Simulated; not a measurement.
# CdSe with potassium replacing Cd — gradients around a point defect

Defect: potassium replacing Cd, cell charge -1, 32 atoms; a supercell of CdSe (wurtzite type, P6_3mc) built from a COD entry, with the ions relaxed around the defect (PBE).

Space group P3m1 (No. 156); a = 8.6000, c = 14.0400 Å, γ = 120.00°.

```
site  Wyckoff  site symmetry       x       y       z
   K       1a            3m.  0.0000  0.0000  0.0562
 Cd2       1a            3m.  0.0000  0.0000  0.4734
 Cd3       3d            .m.  0.0201  0.5101  0.9840
 Cd4       3d            .m.  0.9879  0.4939  0.5081
 Cd9       3d            .m.  0.1773  0.8227  0.2581
Cd10       3d            .m.  0.1619  0.8381  0.7449
Cd15       1c            3m.  0.6667  0.3333  0.2389
Cd16       1c            3m.  0.6667  0.3333  0.7658
Se17       1a            3m.  0.0000  0.0000  0.2642
Se18       1a            3m.  0.0000  0.0000  0.6694
Se19       3d            .m.  0.0037  0.5019  0.1788
Se20       3d            .m.  0.9931  0.4965  0.6933
Se25       3d            .m.  0.1757  0.8243  0.4465
Se26       3d            .m.  0.1599  0.8401  0.9301
Se31       1c            3m.  0.6667  0.3333  0.4294
Se32       1c            3m.  0.6667  0.3333  0.9515
```

One atom of each set is listed.

All values are calculated (DFT, PBE, plane waves and PAW, scalar-relativistic, 420 eV cutoff, Γ-centred 3×3×2 k-points, Fermi–Dirac smearing 0.01 eV, cell charge -1), not measured.

Conventions: |V_zz| ≥ |V_yy| ≥ |V_xx|, η = (V_xx − V_yy)/V_zz, C_Q = eQV_zz/h.

Moments used: Q(39K) = 60.30 mb. A dash for C_Q marks nuclei without such a moment.

The last gradient column comes from a run on the pure host: its own cell of 4 atoms at the same lattice, PBE, 9×9×5 k-points, ions relaxed with PBE. Small differences can come from the two k-meshes.

Question: What gradients do the nuclei at and around the defect feel?

Answer: The run is not spin-polarised.

```
site  atoms alike  distance (Å)  V_zz (10²¹ V/m²)     η  C_Q (MHz)  V_zz (η) in the pure host
   K            1          0.00             -3.22  0.00      -4.70            Cd 0.079 (0.00)
Se17            1          2.92            -18.85  0.00          –                0.29 (0.00)
Se26            3          2.97            -16.16  0.08          –                0.29 (0.00)
 Cd9            3          3.87             -4.02  0.94          –               0.079 (0.00)
 Cd3            3          4.42              8.53  0.76          –               0.079 (0.00)
Se19            3          4.63              2.51  0.53          –                0.29 (0.00)
Cd10            3          4.99             -2.97  0.13          –               0.079 (0.00)
Se32            1          5.18              0.56  0.00          –                0.29 (0.00)
Se18            1          5.43             -1.58  0.00          –                0.29 (0.00)
Cd15            1          5.59              2.35  0.00          –               0.079 (0.00)
 Cd2            1          5.86              2.48  0.00          –               0.079 (0.00)
Se25            3          6.07             -4.51  0.42          –                0.29 (0.00)
Se31            1          7.22              3.17  0.00          –                0.29 (0.00)
 Cd4            3          7.66              1.80  0.88          –               0.079 (0.00)
```

The nearest sites are listed, then the nearest (where missing) and the farthest of each element: 14 of 16 sites, with |V_zz| up to 3.57 on the others.

Against the pure host, among the host's own atoms, the gradient tensor moves most on Se17 at 2.92 Å, by 19.13 along its most changed direction (V_zz from 0.29 to -18.85); on Cd4, the farthest listed (7.66 Å), it moves by 1.84. On Se26, Se19, Se25 and Cd4 the largest value lies along another axis than in the host, so the two V_zz can't be compared directly. On Se17 and Se18 the defect's part outweighs the host's, and V_zz turns sign along the same axis.

The impurity has 4 Se at 2.92–2.97 Å. It stands 0.8 Å off the host's site.

The defect repeats with the cell of 32 atoms, so it feels its images. Cd3, Se19, Se32, Cd15, Se31 and Cd4 lie about as near to a second image as to the first, so V_zz and η there (zeros too) aren't those beside a lone defect. The relaxation keeps the site symmetry 3m of the start, so the impurity can move only along its axis; a start off the site could end lower. A uniform background compensates the cell's charge. Without spin–orbit coupling (the program notes it for Cd) the gradients can shift by some per cent, and by up to a factor of two as the program warns. With a gap of 0.7 eV on this mesh, small gradients can still move by 0.1 × 10²¹ V/m² or more as the k-mesh gets denser. Where η is near 1 the sign of V_zz means little.

Run times: of two timed runs behind this (inputs of 4 to 32 atoms), the shorter took 80 s of wall time and the longer 3.8 min, on 1 to 4 threads of Arm Neoverse N1 or Intel Xeon 6975P-C (Granite Rapids). Launch command of the longer: `dft run input.yaml --threads 4 --pin off --max-ram 8192MiB --backend cpu --events-out ev --progress --plain --runs-dir out`. The machines were shared, so the times are rough. The program was a development build.
